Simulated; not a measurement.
The system is FeSi2 (Linzhiite).

```
Fe Si
1.0
     2.68400    0.00000    0.00000
     0.00000    2.68400    0.00000
     0.00000    0.00000    5.12800
Fe Si
1 2
Direct
  0.00000 0.00000 0.00000
  0.50000 0.50000 0.73000
  0.50000 0.50000 0.27000
```

| Quantity | Value |
| --- | --- |
| Program | unnamed code |
| Task | single point |
| Functional | PBE |
| Potentials or basis | all-electron LAPW, scalar-relativistic |
| Cutoff | 288 eV (chosen from the basis error) |
| Basis error allowed | 0.001 eV/atom |
| k mesh | 10 × 10 × 5 |
| Occupations | fermi-dirac, width 0.05 eV |
| Spin | collinear spin, ferromagnetic start |
| Starting moments | [3.0, 0.0, 0.0] μB |

On this cell: pressure 3.7 GPa; largest force 0.460 eV/Å; net moment 0.11 μB per cell; site moments Fe +0.11; Si -0.00 μB; band gap on the k mesh none (metal or under the smearing width).

The same run follows on a disturbed copy (atoms moved at random, drawn with an rms of 0.05 Å):

```
Fe Si
1.0
     2.68400    0.00000    0.00000
     0.00000    2.68400    0.00000
     0.00000    0.00000    5.12800
Fe Si
1 2
Direct
  0.98344 0.99065 0.99585
  0.51457 0.50864 0.73336
  0.48950 0.48977 0.26766
```

Problem. What does the disturbed cell give?

Solution. The energy (extrapolated to zero smearing) moves by +17.1 meV/atom; pressure 4.8 GPa; largest force 1.293 eV/Å; net moment 0.12 μB per cell; site moments Fe +0.13; Si -0.00 μB; band gap on the k mesh none (metal or under the smearing width).

Forces in eV/Å, atoms in the order of the input:
```
Fe   0.503  0.245  0.424
Si  -0.481 -0.291 -1.165
Si  -0.022  0.046  0.741
```

Stress tensor (GPa, compression positive):
```
5.81 0.38 1.81
0.38 5.92 1.32
1.81 1.32 2.72
```

Caveats: the starting moments weren't kept.

Of two timed runs behind this (PBE single point; inputs of 3 atoms), the shorter needed 12 s of wall time and the longer 75 s, on 4 threads of Arm Neoverse V2. Launch command: `dft run input.yaml --threads 4 --pin off --max-ram 12288MiB --backend cpu --events-out ev --progress --plain --runs-dir out`. The hosts were shared, so the times are rough. The program was a development build.
